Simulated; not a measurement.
## RhPb

**The experiment.** The Crystallography Open Database holds a cell as deposited of hexagonal RhPb (space group P6/mmm), temperature not stated (1972): a, c = 5.678, 4.428 Å, 20.61 Å³/atom.

Level of theory: DFT, PBE, scalar-relativistic, no spin polarisation; plane waves to 420 eV with PAW datasets, 6×6×6 k-mesh, Gaussian smearing of 0.05 eV; PAW files: the program's generated set soft_2.

```xyz
6
Lattice="5.7557 0.0000 0.0000 -2.8779 4.9846 0.0000 0.0000 0.0000 4.5142" Properties=species:S:1:pos:R:3 pbc="T T T"
Rh    2.8779    0.0000    0.0000
Rh    1.4389    2.4923    0.0000
Rh   -1.4389    2.4923    0.0000
Pb    0.0000    3.3231    2.2571
Pb    2.8779    1.6615    2.2571
Pb    0.0000    0.0000    0.0000
```

The chain of runs began from a cell as deposited in COD, expanded in volume.

The cell above was scaled in volume, and shape and atoms were relaxed at each volume within its symmetry. Energies are counted from the cell above.

| V (Å³/atom) | ΔE (meV/atom) | P from the stress (GPa) |
| --- | --- | --- |
| 20.398 | 25.02 | 7.17 |
| 20.722 | 12.79 | 4.96 |
| 21.154 | 3.05 | 2.32 |
| 21.586 | 0.00 | -0.01 |
| 22.017 | 2.82 | -2.05 |
| 22.449 | 10.80 | -3.85 |
| 23.097 | 31.23 | -6.17 |
| 23.744 | 60.18 | -8.06 |

**Question.** Do the energies and the pressures agree? Compare −ΔE/ΔV between neighbouring points (1 meV/Å³ = 0.1602 GPa) with the mean of their pressures.

**Answer.** 
```
interval (Å³/atom)  −ΔE/ΔV (GPa)  mean P (GPa)
    20.40 to 20.72           6.1           6.1
    20.72 to 21.15           3.6           3.6
    21.15 to 21.59           1.1           1.2
    21.59 to 22.02          -1.0          -1.0
    22.02 to 22.45          -3.0          -2.9
    22.45 to 23.10          -5.1          -5.0
    23.10 to 23.74          -7.2          -7.1
```
They differ by 0.05 GPa at most.

**Question.** What do the two routes give for V0, B0 and B0′?

**Answer.** A third-order Birch–Murnaghan fit of the energies: V0 = 21.59 Å³/atom, B0 = 109 GPa, B0′ = 5.3. A polynomial of P in ln V, with B = −dP/d ln V at P = 0: V0 = 21.58 Å³/atom, B0 = 109 GPa, B0′ = 5.4.

B0·V0 = 109.1 GPa × 21.59 Å³ = 14.69 eV/atom sets the scale: near the minimum ΔE ≈ ½ B0 V0 x², with x = V/V0 − 1, and a pressure of 1.1 GPa squeezes the volume by about 1 %. At the ends of the curve: x = −5.5 % predicts 22.2 meV/atom and the run gives 25.0; x = +10.0 % predicts 73.4 meV/atom and the run gives 60.2. The curve is steeper than the parabola on the compressed side and flatter on the expanded side: the bulk modulus rises with pressure.

**Against experiment.** PBE gives 5.756, 4.514 Å and 21.59 Å³/atom, +4.8 % in volume (+1.6 % in length) from the database's cell. PBE usually overestimates volumes by a few per cent. Spin–orbit coupling, left out, also moves the volume of such heavy elements' compounds.

These numbers lack spin–orbit coupling. The run is a metal.

Wall times with 6 atoms in the input, where recorded: PBE fixed-volume relaxation (7 runs), 7 to 11 s each; PBE single point, 29 s. They ran on 4 threads of Arm Neoverse V2. Launch command: `dft run input.yaml --threads 4 --pin off --max-ram 7168MiB --backend cpu --events-out ev --progress --plain --runs-dir out`. Each time covers all that its run computed. The hosts were shared with other jobs. The program was a development build.
